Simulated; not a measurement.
## Ta₂C: strain energy, fitted

Ta₂C, P-3m1, a = 3.122 Å, c = 4.962 Å. The structure is a COD entry; whether it is the stable form wasn't checked. The program: PBE, PAW, 420 eV, Γ-centred 15×15×8 mesh on 3 atoms, Gaussian smearing 0.10 eV; no spin polarisation. Series: uniaxial strain along c, with a, b and atoms relaxed; x is the strain in per cent. y is the free energy over the unstrained cell, V0 = 13.957 Å³/atom.

```
x (%) y (meV/atom)
 -3.0             ?
 -2.0          8.05
 -1.0          2.00
  0.0          0.00
  1.0          1.85
  2.0          7.28
  3.0         16.07
```

Q: Fit y = c2 x² + c3 x³ to the other rows, turn c2 into a modulus, and predict the missing energy.

A: Least squares on the rows shown. y = 1.9206 x² − 0.045543 x³. In eV per unit strain² c2 is 19.21; this is Young's modulus along the axis (E = ½ Y V0 ε²): 2 × 19.21 × 160.2 / (13.957) = 441 GPa. The unstrained cell keeps some stress along the strain, worth a slope of -0.04 meV/atom per %, which the form leaves out. At x = -3.0 the fit asked for gives 18.52 meV/atom. The run gave 18.28 meV/atom, so the fit is 0.24 meV/atom too high, 1.3 % of the span of the series, against an rms of 0.03 meV/atom on the fitted rows. The row lies outside the fitted range. With a term in x⁴ added, a fit to the same known rows predicts 18.67 meV/atom, further off still.

Spin–orbit coupling is left out, which can shift energies with elements as heavy as these.

Wall times with 3 atoms in the input, where recorded: PBE single point, 5.8 s; PBE cell relaxation (6 runs), 76 to 87 s each. They ran on one thread (processor not recorded). Launch command of the longest: `dft run input.yaml --threads 1 --pin off --max-ram 1331MiB --backend cpu --events-out ev --progress --plain --runs-dir out`. This isn't a like-for-like benchmark. The program was a development build.
